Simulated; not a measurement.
# I (Fmmm): notebook

Aim: see how the results for I move with the level of theory and the settings. Levels: PBE, BLYP, RPBE. Tasks: single point, relaxation of cell and atoms.

Everything below comes from runs of the program. Logs are shortened: lines on timing, memory, paths and dates and some standing lists are left out, and cuts for length are marked.

### 1 Starting point

Symmetry: Fmmm, No. 69, orthorhombic system. The conventional cell has a = 4.384 Å, b = 4.731 Å, c = 7.820 Å, α = 90.00°, β = 90.00°, γ = 90.00°. I (site symmetry mmm) has 4 I at 3.23 Å as nearest neighbours.

### 2 Single point, PBE

The input, input.yaml:

```yaml
crystal:
  lattice:
    - [0.0, 2.3656004428, 3.9098401324]
    - [2.1922454667, 0.0, 3.9098401324]
    - [2.1922454667, 2.3656004428, 0.0]
  atoms:
    - { symbol: I, position: [0.0, 0.0, 0.0] }
kpoints:
  mp_grid: { grid: [9, 9, 9] }
scf:
  occupations: { method: gaussian, width: 0.016 }
hamiltonian:
  xc: pbe
  pseudopotentials: { kind: all_electron, lapw: { basis_error: 0.001 } }
output:
  forces: true
  stress: true
  eigenvalues: true
```

Potentials or basis: all-electron LAPW, scalar-relativistic.

Launch:

```sh
> dft run input.yaml --threads 1 --pin off --max-ram 3072MiB --backend cpu --events-out ev --progress --plain --runs-dir out
```

What it wrote:

```text
Warning: RAYON_NUM_THREADS=1 ignored (pool sized by the plan → 1); use --threads N
LAPW: plane waves up to 6.498 Å⁻¹, error target 1.0e-3 eV per atom; small_component_spin mean_spin; I in spheres of 1.613 Å, 25 of its electrons in bands, Dirac shells [] (how accurate: hamiltonian.pseudopotentials.lapw.basis_error, Limitations)
Engine: dft, x86_64-unknown-linux-gnu
Pseudopotentials: kind: all_electron
Pseudopotential: I, LAPW, valence charge 25, lapw/all_electron/scalar/gaussian/I, Koelling and Harmon's equation, gaussian nucleus
Functional definition: PBE
  parameter kappa = 0.804
  parameter beta = 0.06672455060314922
  exchange = pbe_x(kappa = kappa, mu = beta*pi^2/3)
  correlation = pbe_c(beta = beta)
Crystal: 1 atoms, lattice volume = 40.553 Å³
Basis set: ecut = 160.89533770475873 eV, 193 PW (Γ), FFT grids on a1−a2, a2, a3, exchange–correlation at level 2
Bands: 17, of which v1, the nominal top of the filled ones, is band 13 counted from 1 (12 counted from 0)
Symmetry: 8 space group operations
Space group: Fmmm (ITA 69), of the structure as read, at distance tolerance 3.4e-5 Å
k-points: 125 of 729
Non-local potential: I, projectors of the file, none
Initial density: superposition of atomic densities (chi_scale 0.1, normalization cell)
Initial wavefunctions: plane waves of lowest kinetic energy (no species holds an atomic orbital)
Functional: x = pbe(κ = 0.804, μ = 0.2195149727645171), c = pbe(β = 0.06672455060314922)
iter 1 solved again at ethr=1.55e-4 eV; its pass at ethr=1.00e-1 eV (dr2=3.87e-2 eV) is discarded
SCF iter   1: F=—  HF=-193641.784371 eV  |F-HF|=—  |Δ(HF+E_count)|=         —  Δρ=7.82e-3  dr2=3.84e-2  ethr=1.55e-4  ⟨swp⟩=3.0  Hψ=14049  notcnv=0
preconditioner: auto → LDOS  [metal: Δε(μ)=0.015 eV  Ē_g=13.155 eV  σ=0.016 eV  W_gap=0.42  n_scr=10 (ndim 8)  ℏωp=15.4 eV  f_vac=0.214  D(μ)=0.95/eV (n_scr^D=2)  β→1.0]
SCF iter   2: F=—  HF=-193641.756567 eV  |F-HF|=—  |Δ(HF+E_count)|=   2.78e-2  Δρ=2.67e-3  dr2=4.01e-3  ethr=1.54e-4  ⟨swp⟩=3.1  Hψ=7262  notcnv=0
iter 3 solved again at ethr=7.49e-8 eV; its pass at ethr=1.60e-5 eV (dr2=1.87e-5 eV) is discarded
SCF iter   3: F=—  HF=-193641.754304 eV  |F-HF|=—  |Δ(HF+E_count)|=   2.26e-3  Δρ=2.86e-4  dr2=1.88e-5  ethr=7.49e-8  ⟨swp⟩=2.0  Hψ=10916  notcnv=0
SCF iter   4: F=—  HF=-193641.754824 eV  |F-HF|=—  |Δ(HF+E_count)|=         —  Δρ=3.53e-5  dr2=4.26e-7  ethr=7.49e-8  ⟨swp⟩=3.0  Hψ=6215  notcnv=0
the basis was enlarged: its passes take 2.8 MiB over the memory plan, 1 of 1 planned eigensolver slots
SCF iter   5: F=—  HF=-193641.754804 eV  |F-HF|=—  |Δ(HF+E_count)|=   2.03e-5  Δρ=1.28e-5  dr2=7.03e-8  ethr=1.71e-9  ⟨swp⟩=3.0  Hψ=6149  notcnv=0
SCF iter   6: F=—  HF=-193641.754802 eV  |F-HF|=—  |Δ(HF+E_count)|=   2.34e-6  Δρ=5.83e-6  dr2=1.27e-8  ethr=2.81e-10  ⟨swp⟩=3.0  Hψ=6254  notcnv=0
SCF iter   7: F=-193641.754801 eV  HF=-193641.754801 eV  |F-HF|=1.26e-8  |Δ(HF+E_count)|=   5.92e-7  Δρ=9.99e-7  dr2=5.03e-10  ethr=5.06e-11  ⟨swp⟩=3.0  Hψ=6141  notcnv=0
SCF 1 converged in 7 iterations: F = -193641.754801 eV  dr2 = 5.03e-10
the search or the solves at the SCF's close seem to have found levels that the self-consistency loop had missed (the run counts 1). By its estimate they hold under 1e-12 electrons; where the run keeps them, the occupations were computed again with them
SCF converged after 7 iterations
Free energy (F): -193641.754801 eV
Harris-Foulkes:  -193641.754801 eV  (|F-HF|=1.26e-8)
Internal energy: -193641.754684 eV  (E = F + TS)
E sigma→0 (E₀):  -193641.754743 eV
Entropy (-TS):   -0.000117 eV (-0.117 meV/atom)
Fermi energy:    7.537961 eV
--- Per-component energies (eV) ---
  E_band       = -1386.232782
  E_kinetic    = 204943.965008
  E_xc         = -4939.714377
  E_electrostatic = -393646.005315  (all electrons and nuclei)
  E_smearing   = -0.000117  (= −TS)
  E_closure    = 0.000000  (closes the sum)
  E_atoms      = -193640.378522  (free atoms, spherical and without spin; not in F)
  Σ components = -193641.754801   (vs F -193641.754801, Δ=0.00e0)
  Basis errors (estimates in eV, not in F): energy 4.5e-4 per atom: plane waves 4.1e-4 (2.2e-4 summed), levels above the bands 0.0e0, relativity 4.4e-8, radial functions 3.9e-5, core shells 1.9e-9; eigenvalues (radial functions only) 1.9e-5; not estimated: angular momenta, meshes, grids; target (lapw.basis_error) 1.0e-3; muffin-tin radii I 1.613 Å
--- Forces (eV/Å), atoms counted from 1 ---
  atom   1  I      0.00000000     0.00000000    -0.00000000
  max |Σ_I F_I| component: 3.94e-31 eV/Å
--- Stress (GPa, compression-positive) ---
        0.444254      -0.000000       0.000000
       -0.000000       0.150017      -0.000000
        0.000000      -0.000000       0.758591
  P = ⅓ Tr σ = 0.4510 GPa (4.510 kbar)
--- Band table (eV; the first three rows and the last of 125) ---
  k-point 0: bands = ["-167.8802", "-114.9597", "-114.9229", "-114.7276", "-37.7900", "-37.7695", "-37.6078", "-37.5781", "-37.5421", "-6.3397", "5.5968", "8.3172", "8.5923", "12.0883", "15.1364", "15.8083", "19.8732"]
  k-point 1: bands = ["-167.8802", "-114.9597", "-114.9229", "-114.7276", "-37.7877", "-37.7702", "-37.6082", "-37.5784", "-37.5413", "-6.2085", "5.5933", "7.3427", "8.5482", "12.4530", "15.5126", "16.8673", "17.5696"]
  k-point 2: bands = ["-167.8802", "-114.9598", "-114.9229", "-114.7276", "-37.7821", "-37.7717", "-37.6092", "-37.5791", "-37.5391", "-5.8423", "5.2654", "5.7173", "8.7563", "13.1899", "15.6768", "15.9293", "19.6190"]
  k-point 124: bands = ["-167.8802", "-114.9597", "-114.9229", "-114.7276", "-37.7877", "-37.7701", "-37.6081", "-37.5783", "-37.5411", "-5.9729", "3.6196", "7.1207", "8.3504", "14.8673", "16.1381", "17.8072", "21.9415"]
```

Run time: 9.8 s. Hardware: 1 thread of Intel Xeon Platinum 8259CL at 2.50GHz (Skylake/Cascade Lake), shared host; peak memory 0.33 GiB.

Results:

- Free energy: -193641.7548 eV
- Pressure: 0.5 GPa
- Band gap on the k mesh: none (metal or under the smearing width)

Stress tensor (GPa, compression positive):
```
0.44 0.00 0.00
0.00 0.15 0.00
0.00 0.00 0.76
```

Levels at points of the mesh, in eV from the Fermi level:
```
           k point  band 11  band 12  band 13  band 14  band 15  band 16
(0.00, 0.00, 0.00)    -1.94     0.78     1.05     4.55     7.60     8.27
```

Caveat: an odd number of electrons without spin polarisation forces a metal; a magnetic or distorted state may lie lower.

### 3 Relaxation of cell and atoms, BLYP

input.yaml: that of step 2 with these lines changed.

```diff
@@ -10,5 +10,5 @@
 scf:
-  occupations: { method: gaussian, width: 0.016 }
+  occupations: { method: fermi_dirac, width: 0.05 }
 hamiltonian:
-  xc: pbe
+  xc: blyp
   pseudopotentials: { kind: all_electron, lapw: { basis_error: 0.001 } }
@@ -17,2 +17,5 @@
   stress: true
-  eigenvalues: true
+relax:
+  f_tol: 0.005
+  max_steps: 60
+  cell: {}
```

Potentials or basis: all-electron LAPW, scalar-relativistic.

Launch:

```sh
> dft run input.yaml --threads 1 --pin off --max-ram 3072MiB --backend cpu --events-out ev --progress --plain --runs-dir out
```

Run time: 2.6 min. Hardware: 1 thread of Intel Xeon Platinum 8259CL at 2.50GHz (Skylake/Cascade Lake), shared host; peak memory 0.4 GiB.

It converged, with:

```
Free energy                            : -193659.5994 eV
Relaxed volume                         : 79.44 Å³/atom
Relaxed cell                           : a = 7.524 Å, b = 7.518 Å, c = 3.335 Å, α = 77.29°, β = 77.09°, γ = 25.62°
Space group after relaxing (to 0.05 Å) : Fmmm (No. 69)
Energy gained by relaxing              : 104.1 meV/atom
Ionic steps                            : 19
Pressure after relaxing                : 0.0 GPa
Band gap on the k mesh                 : none (metal or under the smearing width)
```

Step by step:
| step | energy change (eV) | largest force (eV/Å) | volume (Å³) |
| --- | --- | --- | --- |
| 1 | 0.0000 | 0.0000 | 40.55 |
| 2 | -0.0482 | 0.0000 | 44.90 |
| 3 | -0.0639 | 0.0000 | 47.91 |
| 4 | -0.0747 | 0.0000 | 49.86 |
| 5 | -0.0817 | 0.0000 | 51.86 |
| 6 | -0.0864 | 0.0000 | 53.98 |
| 7 | -0.0898 | 0.0000 | 56.12 |
| 8 | -0.0926 | 0.0000 | 58.23 |
| 9 | -0.0949 | 0.0000 | 60.33 |
| 10 | -0.0970 | 0.0000 | 62.46 |
| 11 | -0.0987 | 0.0000 | 64.60 |
| 12 | -0.1001 | 0.0000 | 66.73 |
| 13 | -0.1012 | 0.0000 | 68.86 |
| 14 | -0.1021 | 0.0000 | 70.96 |
| 15 | -0.1027 | 0.0000 | 73.08 |
| 16 | -0.1033 | 0.0000 | 75.20 |
| 17 | -0.1037 | 0.0000 | 77.32 |
| 18 | -0.1041 | 0.0000 | 79.44 |
| 19 | -0.1041 | 0.0000 | 79.44 |

Final structure:
```cif
data_structure
_symmetry_space_group_name_H-M 'P 1'
_symmetry_Int_Tables_number 1
_cell_length_a 7.5235
_cell_length_b 7.5175
_cell_length_c 3.3354
_cell_angle_alpha 77.288
_cell_angle_beta 77.087
_cell_angle_gamma 25.624
_cell_volume 79.44
loop_
_atom_site_label
_atom_site_type_symbol
_atom_site_fract_x
_atom_site_fract_y
_atom_site_fract_z
_atom_site_occupancy
I1 I 0.00000 0.00000 0.00000 1
```

Levels at points of the mesh, in eV from the Fermi level:
```csv
k point,band 10,band 11,band 12,band 13,band 14,band 15,band 16,band 17
"(0.00, 0.00, 0.00)",-13.20,-2.57,0.62,0.65,4.19,7.60,7.74,8.67
```

Caveat: the volume moved by over 15 %; an odd number of electrons without spin polarisation forces a metal; a magnetic or distorted state may lie lower. Spin-orbit coupling is left out, which matters for the levels of I.

(Part 1 of 2 ends here.)
